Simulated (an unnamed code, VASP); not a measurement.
# MgSe in VASP and in the unnamed code

```xyz
4
Lattice="4.2222 0.0000 0.0000 -2.1111 3.6566 0.0000 0.0000 0.0000 6.8136" Properties=species:S:1:pos:R:3 pbc="T T T"
Mg    2.1111    1.2189    3.3941
Mg    0.0000    2.4377    6.8009
Se    2.1111    1.2189    5.9747
Se    0.0000    2.4377    2.5679
```

The cell comes from a database or a generator and needn't be the stable form of this composition.

Alike in both runs: task single point; functional r2SCAN; k mesh 6 × 6 × 4; no spin polarisation.

|  | VASP | unnamed code |
| --- | --- | --- |
| version | VASP 6.6.1 | unnamed code |
| potentials or method | VASP PAW PBE potentials, release 64 (Mg, Se) | PAW with the unnamed code's default frozen-core files, scalar-relativistic |
| plane-wave cutoff (eV) | 520 | 500 |
| occupations | gaussian, width 0.01 eV | fixed |
| valence electrons in the cell | 16 | 52 |

The unnamed code gave:

* gap on the k mesh at the Fermi level (eV): 3.35
* pressure (GPa): 0.0

Q: What did VASP give for the same quantities?

A: gap on the k mesh at the Fermi level (eV): 3.34; pressure (GPa): -0.2.

The two sets of potentials don't hold the same shells in valence.

Caveats: the PAW data sets were made with another functional, which shifts forces and pressure a little (VASP). r2SCAN opens gaps a little over a GGA but as a rule still falls short of measured ones.

Cost of the runs:

- unnamed code: 17 s of wall time on 1 thread of an Intel Xeon 6975P-C (Granite Rapids), started by `dft run input.yaml --threads 1 --pin off --max-ram 3072MiB --backend cpu --events-out ev --progress --plain --runs-dir out`.

Each time is that of a single run on a shared host, so it is rough. A run may also have computed things that aren't shown. The unnamed code was a development build. These times show the scale of the cost.
